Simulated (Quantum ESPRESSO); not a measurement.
BiO: band structure with PBEsol

BiO:

```
CELL_PARAMETERS angstrom
1.99990 1.15464 3.12233
-1.99990 1.15464 3.12233
0.00000 -2.30928 3.12233
ATOMIC_POSITIONS crystal
Bi 0.00727 0.00727 0.00727
O 0.26773 0.26773 0.26773
```

The cell comes from a database or a generator and needn't be the stable form of this composition.

| Property | Result |
| --- | --- |
| Program | Quantum ESPRESSO 7.5 |
| Task | band structure |
| Functional | PBEsol |
| Potentials or basis | PseudoDojo 0.4.1 SR PBEsol standard |
| Cutoff | 1143 eV |
| Density cutoff | 4572 eV |
| k mesh | 8 × 8 × 8 |
| Occupations | fermi-dirac, width 0.05 eV |
| Spin | no spin polarisation |
| Mixing beta | 0.5 |
| Most SCF iterations | 120 |
| SCF threshold | 4e-10 Ry |

- Pressure: -2.6 GPa
- Largest force: 0.035 eV/Å
- Band gap on the k mesh: none (metal or under the smearing width)

Forces in eV/Å, atoms in the order of the input:
```
Bi   0.000  0.000  0.035
O    0.000  0.000 -0.035
```

Stress tensor (GPa, compression positive):
```
-2.66  0.00  0.00
 0.00 -2.66  0.00
 0.00  0.00 -2.57
```

Levels at the corners of the path, in eV from the Fermi level:
```tsv
point	band 8	band 9	band 10	band 11	band 12	band 13
Γ	-4.37	-4.37	-4.11	2.06	2.06	2.36
L	-4.90	-4.69	-4.59	0.19	2.46	2.78
B1	-6.05	-5.92	-2.38	0.08	0.55	2.88
B	-6.05	-5.92	-2.38	0.08	0.55	2.88
Z	-5.17	-4.90	-4.90	0.41	2.25	2.25
Γ	-4.37	-4.37	-4.11	2.06	2.06	2.36
X	-6.33	-5.24	-2.53	-0.94	1.79	3.04
Q	-6.33	-5.24	-2.53	-0.94	1.79	3.04
F	-5.76	-5.47	-2.76	-2.00	3.16	3.16
P1	-6.20	-5.48	-2.88	-0.59	1.57	2.97
Z	-5.17	-4.90	-4.90	0.41	2.25	2.25
L	-4.90	-4.69	-4.59	0.19	2.46	2.78
P	-6.20	-5.48	-2.88	-0.59	1.57	2.97
```

It took 61 s on 2 MPI ranks on AMD EPYC 7R43 64-Core Processor (Zen 3), on a shared host, peak memory 0.2 GiB a rank.

Caveat: spin-orbit coupling is left out, which moves the levels of the heavy elements; an odd number of electrons without spin polarisation forces a metal; a magnetic or distorted state may lie lower.
